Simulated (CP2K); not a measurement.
# HgS (F-43m) in CP2K: settings compared, part 2 of 3

CP2K 2026.2.

## Step 4: Band structure, LDA

Input file hgs_bands.inp:

```
&GLOBAL
  PROJECT hgs_bands
  RUN_TYPE ENERGY_FORCE
  PRINT_LEVEL LOW
&END GLOBAL
&FORCE_EVAL
  METHOD QS
  STRESS_TENSOR ANALYTICAL
  &DFT
    BASIS_SET_FILE_NAME BASIS_MOLOPT_UZH
    POTENTIAL_FILE_NAME GTH_POTENTIALS
    &MGRID
      CUTOFF 450
      REL_CUTOFF 60
      NGRIDS 4
    &END MGRID
    &QS
      METHOD GPW
      EPS_DEFAULT 1.0E-9
    &END QS
    &KPOINTS
      SCHEME MONKHORST-PACK 8 8 8
      GAMMA_CENTERED T
      SYMMETRY T
      SYMMETRY_BACKEND SPGLIB
    &END KPOINTS
    &SCF
      SCF_GUESS ATOMIC
      EPS_SCF 1.0E-6
      MAX_SCF 100
      ADDED_MOS 10
      CHOLESKY OFF
      EPS_EIGVAL 1.0E-7
      &DIAGONALIZATION ON
        ALGORITHM STANDARD
      &END DIAGONALIZATION
      &MIXING ON
        METHOD BROYDEN_MIXING
        ALPHA 0.4
        BETA 1.5
        NBUFFER 8
      &END MIXING
      &SMEAR ON
        METHOD FERMI_DIRAC
        ELECTRONIC_TEMPERATURE [K] 116.045
      &END SMEAR
    &END SCF
    &XC
      &XC_FUNCTIONAL
        &LDA_X
        &END LDA_X
        &LDA_C_PW
        &END LDA_C_PW
      &END XC_FUNCTIONAL
    &END XC
    &PRINT
      &KPOINTS ON
      &END KPOINTS
      &MULLIKEN ON
      &END MULLIKEN
      &MO ON
        ENERGIES T
        OCCUPATION_NUMBERS T
        &EACH
          QS_SCF 0
        &END EACH
        ADD_LAST NUMERIC
      &END MO
      &LOWDIN ON
      &END LOWDIN
      &HIRSHFELD ON
        SHAPE_FUNCTION DENSITY
      &END HIRSHFELD
      &BAND_STRUCTURE
        FILE_NAME bands.bs
        ADDED_MOS 2
        &KPOINT_SET
          UNITS B_VECTOR
          NPOINTS 8
          SPECIAL_POINT GAMMA 0.00000000 0.00000000 0.00000000
          SPECIAL_POINT X 0.50000000 0.00000000 0.50000000
          SPECIAL_POINT W 0.50000000 0.25000000 0.75000000
          SPECIAL_POINT K 0.37500000 0.37500000 0.75000000
          SPECIAL_POINT GAMMA 0.00000000 0.00000000 0.00000000
          SPECIAL_POINT L 0.50000000 0.50000000 0.50000000
          SPECIAL_POINT U 0.62500000 0.25000000 0.62500000
          SPECIAL_POINT W 0.50000000 0.25000000 0.75000000
          SPECIAL_POINT L 0.50000000 0.50000000 0.50000000
          SPECIAL_POINT K 0.37500000 0.37500000 0.75000000
        &END KPOINT_SET
        &KPOINT_SET
          UNITS B_VECTOR
          NPOINTS 8
          SPECIAL_POINT U 0.62500000 0.25000000 0.62500000
          SPECIAL_POINT X 0.50000000 0.00000000 0.50000000
        &END KPOINT_SET
      &END BAND_STRUCTURE
    &END PRINT
  &END DFT
  &SUBSYS
    &CELL
      A 4.1377767515 0.0000000000 0.0000000000
      B 2.0688883757 3.5834197820 0.0000000000
      C 2.0688883757 1.1944732607 3.3784805702
      PERIODIC XYZ
    &END CELL
    &COORD
      SCALED
      Hg  0.0000000000 0.0000000000 0.0000000000
      S   0.7500000000 0.7500000000 0.7500000000
    &END COORD
    &KIND Hg
      BASIS_SET TZVP-MOLOPT-PBE-GTH-q12
      POTENTIAL GTH-PADE-q12
    &END KIND
    &KIND S
      BASIS_SET TZVP-MOLOPT-PBE-GTH-q6
      POTENTIAL GTH-PADE-q6
    &END KIND
    &PRINT
      &ATOMIC_COORDINATES ON
      &END ATOMIC_COORDINATES
      &CELL ON
      &END CELL
    &END PRINT
  &END SUBSYS
  &PRINT
    &FORCES ON
    &END FORCES
    &STRESS_TENSOR ON
    &END STRESS_TENSOR
  &END PRINT
&END FORCE_EVAL
```

Potentials or basis: GTH_POTENTIALS Hg GTH-PADE-q12, S GTH-PADE-q6; TZVP-MOLOPT-PBE-GTH basis.

Command:

```bash
$ OMP_NUM_THREADS=2 cp2k.psmp -i hgs_bands.inp -o hgs_bands.out
```

hgs_bands.out:

```text

 CP2K| version string:                                       CP2K version 2026.2
 CP2K| Input file name                                             hgs_bands.inp

 GLOBAL| Force Environment number                                              1
 GLOBAL| Basis set file name                                    BASIS_MOLOPT_UZH
 GLOBAL| Potential file name                                      GTH_POTENTIALS
 GLOBAL| MM Potential file name                                     MM_POTENTIAL
 GLOBAL| Coordinate file name                                      __STD_INPUT__
 GLOBAL| Method name                                                        CP2K
 GLOBAL| Project name                                                  hgs_bands
 GLOBAL| Run type                                                   ENERGY_FORCE
 GLOBAL| FFT library                                                       FFTW3
[... 5 lines left out ...]
 GLOBAL| Global print level                                                  LOW
 GLOBAL| Total number of message passing processes                             1
 GLOBAL| Number of threads for this process                                    2
 GLOBAL| CPU model name                                                  UNKNOWN
[... 571 lines left out ...]
 KPOINTS| Number of k-points in set    2                                       9
 KPOINTS| In units of b-vector [2pi/Bohr]
 KPOINTS| Special point     1           U     0.625000     0.250000     0.625000
 KPOINTS| Special point     2           X     0.500000     0.000000     0.500000

 ENERGY| Total FORCE_EVAL ( QS ) energy [hartree]            -51.428518151201217

 FORCES| Atomic forces [hartree/bohr]
 FORCES|   Atom     x               y               z               |f|
 FORCES|      1  3.31336414E-10 -1.52600691E-08 -1.20315272E-08   1.94354609E-08
 FORCES|      2 -3.78084805E-10  1.52330634E-08  1.20124073E-08   1.94032754E-08
 FORCES| Sum    -4.67483916E-11 -2.70057127E-11 -1.91199291E-11
 FORCES| Total atomic force                                       5.72738363E-11

 STRESS| Analytical stress tensor [bar]
 STRESS|                        x                   y                   z
 STRESS|      x       -8.46511629193E+03  -3.59500816516E-03   1.24027435984E-02
 STRESS|      y       -3.59500816516E-03  -8.46502318629E+03  -7.09256550136E-02
 STRESS|      z        1.24027435984E-02  -7.09256550136E-02  -8.46509720068E+03
 STRESS| 1/3 Trace                                            -8.46507889297E+03
 STRESS| Determinant                                          -6.06586904235E+11

 STRESS| Eigenvectors and eigenvalues of the analytical stress tensor [bar]
 STRESS|                        1                   2                   3
 STRESS| Eigenvalues  -8.46514310433E+03  -8.46511404367E+03  -8.46497953090E+03
 STRESS|      x          -0.315852230044      0.946254925073     -0.069562817303
 STRESS|      y           0.475981883487      0.221447846534      0.851118145652
 STRESS|      z           0.820779273233      0.235716923534     -0.520344997661
```

bands.bs:

```text
# Set 1: 10 special points, 73 k-points, 21 bands
#  Special point 1          0.00000000     0.00000000     0.00000000  GAMMA
#  Special point 2          0.50000000     0.00000000     0.50000000  X
#  Special point 3          0.50000000     0.25000000     0.75000000  W
#  Special point 4          0.37500000     0.37500000     0.75000000  K
#  Special point 5          0.00000000     0.00000000     0.00000000  GAMMA
#  Special point 6          0.50000000     0.50000000     0.50000000  L
#  Special point 7          0.62500000     0.25000000     0.62500000  U
#  Special point 8          0.50000000     0.25000000     0.75000000  W
#  Special point 9          0.50000000     0.50000000     0.50000000  L
#  Special point 10         0.37500000     0.37500000     0.75000000  K
#  Point 1      Spin 1:     0.00000000     0.00000000     0.00000000       0.01369863
#   Band    Energy [eV]     Occupation
       1    -9.18972429     2.00000000
       2    -3.04327362     2.00000000
       3    -3.04327349     2.00000000
       4    -3.04327337     2.00000000
       5    -2.11165307     2.00000000
       6    -2.11165272     2.00000000
[... 1419 lines left out ...]
#   Band    Energy [eV]     Occupation
       1    -8.60292702     2.00000000
       2    -2.82557266     2.00000000
       3    -2.79442180     2.00000000
       4    -2.11602019     2.00000000
       5    -2.04667317     2.00000000
       6    -1.70703383     2.00000000
       7    -1.38463601     2.00000000
       8     2.59949055     2.00000000
       9     2.98811297     2.00000000
      10     6.06634977     0.00000000
      11    10.19801413     0.00000000
      12    10.82740410     0.00000000
      13    11.17084740     0.00000000
      14    15.51061547     0.00000000
      15    16.36145757
```

What came out:

- Free energy: -1399.4411 eV
- Pressure: -0.8 GPa
- Band gap on the k mesh: none (metal or under the smearing width)
- Mulliken charges: Hg +0.39; S -0.39 e
- Hirshfeld charges: Hg +0.21; S -0.21 e

Levels at the corners of the path, in eV from the Fermi level:
```
point  band 7  band 8  band 9  band 10  band 11  band 12
    Γ   -0.68   -0.01   -0.01    -0.01     5.85     5.85
    X   -4.98   -2.40   -2.40     3.11     3.21     8.29
    W   -5.28   -2.93   -2.40     3.73     5.17     6.59
    K   -5.23   -2.98   -1.94     3.20     4.56     7.96
    Γ   -0.68   -0.01   -0.01    -0.01     5.85     5.85
    L   -5.67   -1.01   -1.01     1.39     6.64     6.64
    U   -5.23   -2.98   -1.94     3.20     4.56     7.96
    W   -5.28   -2.93   -2.40     3.73     5.17     6.59
    L   -5.67   -1.01   -1.01     1.39     6.64     6.64
    K   -5.23   -2.98   -1.94     3.20     4.56     7.96
    U   -5.23   -2.98   -1.94     3.20     4.56     7.96
    X   -4.98   -2.40   -2.40     3.11     3.21     8.29
```

Caveat: Mulliken charges move with the basis; spin-orbit coupling is left out, which moves the levels of the heavy elements; the basis of atomic orbitals isn't converged, which shifts pressures, moduli and gaps.

## Step 5: Band structure, PBEsol

hgs_bands.inp: that of step 4 with these lines changed.

```diff
@@ -10,3 +10,3 @@
     BASIS_SET_FILE_NAME BASIS_MOLOPT_UZH
-    POTENTIAL_FILE_NAME GTH_POTENTIALS
+    POTENTIAL_FILE_NAME POTENTIAL_UZH
     &MGRID
@@ -14,3 +14,3 @@
       REL_CUTOFF 60
-      NGRIDS 4
+      NGRIDS 5
     &END MGRID
@@ -44,3 +44,3 @@
         METHOD FERMI_DIRAC
-        ELECTRONIC_TEMPERATURE [K] 116.045
+        ELECTRONIC_TEMPERATURE 580.23
       &END SMEAR
@@ -49,6 +49,6 @@
       &XC_FUNCTIONAL
-        &LDA_X
-        &END LDA_X
-        &LDA_C_PW
-        &END LDA_C_PW
+        &GGA_X_PBE_SOL
+        &END GGA_X_PBE_SOL
+        &GGA_C_PBE_SOL
+        &END GGA_C_PBE_SOL
       &END XC_FUNCTIONAL
@@ -68,7 +68,2 @@
       &END MO
-      &LOWDIN ON
-      &END LOWDIN
-      &HIRSHFELD ON
-        SHAPE_FUNCTION DENSITY
-      &END HIRSHFELD
       &BAND_STRUCTURE
@@ -113,3 +108,3 @@
       BASIS_SET TZVP-MOLOPT-PBE-GTH-q12
-      POTENTIAL GTH-PADE-q12
+      POTENTIAL GTH-PBE-q12
     &END KIND
@@ -117,3 +112,3 @@
       BASIS_SET TZVP-MOLOPT-PBE-GTH-q6
-      POTENTIAL GTH-PADE-q6
+      POTENTIAL GTH-PBE-q6
     &END KIND
```

Potentials or basis: POTENTIAL_UZH Hg GTH-PBE-q12, S GTH-PBE-q6; TZVP-MOLOPT-PBE-GTH basis.

Command:

```bash
$ OMP_NUM_THREADS=2 cp2k.psmp -i hgs_bands.inp -o hgs_bands.out
```

hgs_bands.out:

```text

 CP2K| version string:                                       CP2K version 2026.2
 CP2K| Input file name                                             hgs_bands.inp

 GLOBAL| Force Environment number                                              1
 GLOBAL| Basis set file name                                    BASIS_MOLOPT_UZH
 GLOBAL| Potential file name                                       POTENTIAL_UZH
 GLOBAL| MM Potential file name                                     MM_POTENTIAL
 GLOBAL| Coordinate file name                                      __STD_INPUT__
 GLOBAL| Method name                                                        CP2K
 GLOBAL| Project name                                                  hgs_bands
 GLOBAL| Run type                                                   ENERGY_FORCE
 GLOBAL| FFT library                                                       FFTW3
[... 5 lines left out ...]
 GLOBAL| Global print level                                                  LOW
 GLOBAL| Total number of message passing processes                             1
 GLOBAL| Number of threads for this process                                    2
 GLOBAL| CPU model name                                                  UNKNOWN

 CELL| Volume [angstrom^3]:                                            50.094053
 CELL| Vector a [angstrom]:       4.138     0.000     0.000   |a| =     4.137777
 CELL| Vector b [angstrom]:       2.069     3.583     0.000   |b| =     4.137777
 CELL| Vector c [angstrom]:       2.069     1.194     3.378   |c| =     4.137777
 CELL| Angle (b,c), alpha [degree]:                                    60.000000
 CELL| Angle (a,c), beta  [degree]:                                    60.000000
 CELL| Angle (a,b), gamma [degree]:                                    60.000000
 CELL| Numerically orthorhombic:                                              NO
 CELL| Periodicity                                                           XYZ

 CELL_REF| Volume [angstrom^3]:                                        50.094053
 CELL_REF| Vector a [angstrom     4.138     0.000     0.000   |a| =     4.137777
 CELL_REF| Vector b [angstrom     2.069     3.583     0.000   |b| =     4.137777
 CELL_REF| Vector c [angstrom     2.069     1.194     3.378   |c| =     4.137777
 CELL_REF| Angle (b,c), alpha [degree]:                                60.000000
 CELL_REF| Angle (a,c), beta  [degree]:                                60.000000
 CELL_REF| Angle (a,b), gamma [degree]:                                60.000000
[... 150 lines left out ...]
 MO|      3              -0.094368              -2.567882               2.000000
 MO|      4              -0.079743              -2.169911               2.000000
 MO|      5              -0.064673              -1.759850               2.000000
 MO|      6              -0.064673              -1.759849               2.000000
[... 341 lines left out ...]
 MO|     18               0.751413              20.446986               0.000000
 MO|     19               0.810808              22.063216               0.000000
 MO| Sum:                                                              18.000000
 MO| E(Fermi):            0.163164 a.u.          4.439916 eV

 [... the levels of further k-points ...]

 !-----------------------------------------------------------------------------!
                     Mulliken Population Analysis

 #  Atom  Element  Kind  Atomic population                           Net charge
       1     Hg       1         11.443783                              0.556217
       2     S        2          6.556217                             -0.556217
 # Total charge                             18.000000                  0.000000

 !-----------------------------------------------------------------------------!

 KPOINTS| Band Structure Calculation
 KPOINTS| Number of k-point sets                                               2
 KPOINTS| Number of added MOs/bands                                            2
 KPOINTS| Number of k-points in set    1                                      73
 KPOINTS| In units of b-vector [2pi/Bohr]
 KPOINTS| Special point     1       GAMMA     0.000000     0.000000     0.000000
 KPOINTS| Special point     2           X     0.500000     0.000000     0.500000
 KPOINTS| Special point     3           W     0.500000     0.250000     0.750000
 KPOINTS| Special point     4           K     0.375000     0.375000     0.750000
 KPOINTS| Special point     5       GAMMA     0.000000     0.000000     0.000000
 KPOINTS| Special point     6           L     0.500000     0.500000     0.500000
 KPOINTS| Special point     7           U     0.625000     0.250000     0.625000
 KPOINTS| Special point     8           W     0.500000     0.250000     0.750000
 KPOINTS| Special point     9           L     0.500000     0.500000     0.500000
 KPOINTS| Special point    10           K     0.375000     0.375000     0.750000
 KPOINTS| Number of k-points in set    2                                       9
 KPOINTS| In units of b-vector [2pi/Bohr]
 KPOINTS| Special point     1           U     0.625000     0.250000     0.625000
 KPOINTS| Special point     2           X     0.500000     0.000000     0.500000

 ENERGY| Total FORCE_EVAL ( QS ) energy [hartree]            -51.235952499630528

 FORCES| Atomic forces [hartree/bohr]
 FORCES|   Atom     x               y               z               |f|
 FORCES|      1 -8.34911848E-10 -1.40642382E-08 -3.03072735E-08   3.34220093E-08
 FORCES|      2  8.92460084E-10  1.40974423E-08  3.03306420E-08   3.34586642E-08
 FORCES| Sum     5.75482361E-11  3.32041057E-11  2.33684842E-11
 FORCES| Total atomic force                                       7.04300942E-11

 STRESS| Analytical stress tensor [bar]
 STRESS|                        x                   y                   z
 STRESS|      x        1.97655010354E+04  -3.43592781329E-02  -1.44562087242E-02
 STRESS|      y       -3.43592781329E-02   1.97655675594E+04  -4.18192880844E-02
 STRESS|      z       -1.44562087242E-02  -4.18192880844E-02   1.97656732529E+04
 STRESS| 1/3 Trace                                             1.97655806159E+04
 STRESS| Determinant                                           7.72198100382E+12

 STRESS| Eigenvectors and eigenvalues of the analytical stress tensor [bar]
 STRESS|                        1                   2                   3
 STRESS| Eigenvalues   1.97654816230E+04   1.97655723952E+04   1.97656878295E+04
 STRESS|      x           0.886772234993     -0.462012193946     -0.013406561485
 STRESS|      y           0.433105756358      0.840720153433     -0.324975425872
 STRESS|      z           0.161413775914      0.282372725767      0.945627430169
```

bands.bs:

```text
# Set 1: 10 special points, 73 k-points, 21 bands
#  Special point 1          0.00000000     0.00000000     0.00000000  GAMMA
#  Special point 2          0.50000000     0.00000000     0.50000000  X
#  Special point 3          0.50000000     0.25000000     0.75000000  W
#  Special point 4          0.37500000     0.37500000     0.75000000  K
#  Special point 5          0.00000000     0.00000000     0.00000000  GAMMA
#  Special point 6          0.50000000     0.50000000     0.50000000  L
#  Special point 7          0.62500000     0.25000000     0.62500000  U
#  Special point 8          0.50000000     0.25000000     0.75000000  W
#  Special point 9          0.50000000     0.50000000     0.50000000  L
#  Special point 10         0.37500000     0.37500000     0.75000000  K
#  Point 1      Spin 1:     0.00000000     0.00000000     0.00000000       0.01369863
#   Band    Energy [eV]     Occupation
       1    -8.97436538     2.00000000
       2    -2.75689161     2.00000000
       3    -2.75688960     2.00000000
       4    -2.75688883     2.00000000
       5    -1.80569695     2.00000000
       6    -1.80569674     2.00000000
[... 1419 lines left out ...]
#   Band    Energy [eV]     Occupation
       1    -8.39272798     2.00000000
       2    -2.53569256     2.00000000
       3    -2.50428182     2.00000000
       4    -1.81260787     2.00000000
       5    -1.73933557     2.00000000
       6    -1.40503462     2.00000000
       7    -1.11392736     2.00000000
       8     2.85375553     2.00000000
       9     3.23500990     2.00000000
      10     6.39243308     0.00000000
      11    10.48207031     0.00000000
      12    11.13152278     0.00000000
      13    11.47966743     0.00000000
      14    15.92011891     0.00000000
      15    16.69856975
```

What came out:

- Free energy: -1394.2012 eV
- Pressure: 2.0 GPa
- Band gap on the k mesh: none (metal or under the smearing width)
- Mulliken charges: Hg +0.56; S -0.56 e

Levels at the corners of the path, in eV from the Fermi level:
```tsv
point	band 5	band 6	band 7	band 8	band 9	band 10	band 11	band 12	band 13	band 14
Γ	-6.25	-6.25	-0.62	-0.06	-0.06	-0.06	5.83	5.83	5.83	12.41
X	-6.08	-5.82	-4.99	-2.47	-2.47	3.12	3.20	8.35	10.22	10.22
W	-6.31	-5.45	-5.30	-2.99	-2.45	3.75	5.16	6.60	7.78	10.57
K	-6.16	-5.62	-5.25	-3.03	-2.01	3.21	4.55	8.00	8.53	9.08
Γ	-6.25	-6.25	-0.62	-0.06	-0.06	-0.06	5.83	5.83	5.83	12.41
L	-6.17	-5.84	-5.71	-1.07	-1.07	1.42	6.61	6.61	6.74	10.96
U	-6.16	-5.62	-5.25	-3.03	-2.01	3.21	4.55	8.00	8.53	9.08
W	-6.31	-5.45	-5.30	-2.99	-2.45	3.75	5.16	6.60	7.78	10.57
L	-6.17	-5.84	-5.71	-1.07	-1.07	1.42	6.61	6.61	6.74	10.96
K	-6.16	-5.62	-5.25	-3.03	-2.01	3.21	4.55	8.00	8.53	9.08
U	-6.16	-5.62	-5.25	-3.03	-2.01	3.21	4.55	8.00	8.53	9.08
X	-6.08	-5.82	-4.99	-2.47	-2.47	3.12	3.20	8.35	10.22	10.22
```

Caveat: Mulliken charges move with the basis; the potentials were made for another functional, which shifts forces and pressure; spin-orbit coupling is left out, which moves the levels of the heavy elements; the basis of atomic orbitals isn't converged, which shifts pressures, moduli and gaps.

(Part 2 of 3 ends here.)
